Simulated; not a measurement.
ZnPt₃ at several levels of theory

One geometry, relaxed with PBE, and single points on it; plane waves with PAW potentials, scalar-relativistic unless the row names spin-orbit coupling. No spin polarisation. Meshes are on the primitive cell of 4 atoms. Gaps are the least over mesh and band path; pressure is positive in compression. Smearing is Gaussian, 0.10 eV.

```cif
data_structure
_symmetry_space_group_name_H-M 'Pm-3m'
_symmetry_Int_Tables_number 221
_cell_length_a 3.9289
_cell_length_b 3.9289
_cell_length_c 3.9289
_cell_angle_alpha 90.000
_cell_angle_beta 90.000
_cell_angle_gamma 90.000
_cell_volume 60.65
loop_
_atom_site_label
_atom_site_type_symbol
_atom_site_symmetry_multiplicity
_atom_site_Wyckoff_symbol
_atom_site_fract_x
_atom_site_fract_y
_atom_site_fract_z
_atom_site_occupancy
Zn1 Zn 1 a 0.00000 0.00000 0.00000 1
Pt1 Pt 3 c 0.00000 0.50000 0.50000 1
```

| level | cutoff (eV) | k mesh | gap (eV) | pressure (GPa) | rough cost with bands (core-min) |
| --- | --- | --- | --- | --- | --- |
| PBE | 420 | 12×12×12 | 0 | 0.0 | 1 |

Question: What do r2SCAN, PBE with spin-orbit coupling, PBEsol give on the same cell?

Answer:
| level | cutoff (eV) | k mesh | gap (eV) | pressure (GPa) | rough cost with bands (core-min) |
| --- | --- | --- | --- | --- | --- |
| r2SCAN | 500 | 12×12×12 | 0 | -5.7 | 1.7 |
| PBE with spin-orbit coupling | 420 | 12×12×12 | 0 | 0.0 | 2.9 |
| PBEsol | 420 | 12×12×12 | 0 | -9.2 | 1 |

Spin-orbit coupling is left out except in a row that names it, which matters for the bands of heavy elements.

Hardware for the timed runs behind this: one thread of Arm Neoverse V1. The hosts were shared, and the program was a development build.
